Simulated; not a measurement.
# BaAl4: do energies and stresses tell the same story?

The calculation used DFT PBE, scalar-relativistic, plane waves, PAW.

Settings: cutoff 420 eV, Γ-centred mesh 12×12×12 on the computed 5-atom cell, Gaussian smearing of 0.10 eV; no spin polarisation.

Relaxed cell: I4/mmm, a = 4.569 Å, b = 4.569 Å, c = 11.330 Å, α = 90.00°, β = 90.00°, γ = 90.00°, 5 atoms in the primitive cell. Whether it is the stable form of this composition wasn't checked.

Energies at zero smearing and pressures from the stress tensor, at volumes with shape and atoms relaxed:
```tsv
V (Å³/atom)	E − E(first) (meV/atom)	P (GPa)
20.818	0.00	8.48
21.527	-31.54	5.84
22.237	-52.24	3.58
22.947	-63.66	1.64
23.657	-67.17	-0.01
24.366	-63.92	-1.42
25.076	-54.88	-2.63
26.022	-35.21	-3.97
```

Q: Check P = −dE/dV between neighbouring volumes, and get the bulk modulus from the pressures alone.

A: With 1 eV/Å³ = 160.2 GPa:
```
middle V (Å³/atom)  −ΔE/ΔV (GPa) mean P (GPa)
            21.173         7.121         7.157
            21.882         4.672         4.707
            22.592         2.579         2.611
            23.302         0.792         0.820
            24.011        -0.733        -0.712
            24.721        -2.041        -2.023
            25.549        -3.331        -3.299
```

The two differ by 0.04 GPa at most. The mean of two end pressures misses the average over a step by about ΔV² P″/12, up to 0.03 GPa here; with that taken off 0.01 GPa remains. Around V = 23.657 Å³/atom, the two neighbours give B = −V ΔP/ΔV = 23.657 × 3.06 / 1.419 = 51.1 GPa, against B0 = 50.9 GPa from the Birch–Murnaghan fit of the energies.

Wall time of the runs with 5 atoms in the input, where recorded: PBE fixed-volume relaxation (7 runs), 68 to 86 s each; PBE cell relaxation, 96 s; PBE single point, 2.9 min. They ran on one thread of AMD EPYC 7R43 (Zen 3). Launch command: `dft run input.yaml --threads 1 --pin off --max-ram 2560MiB --backend cpu --events-out ev --progress --plain --runs-dir out`. The times give a sense of scale, and aren't a controlled comparison. The hosts were shared, so the times are rough. The program was a development build.
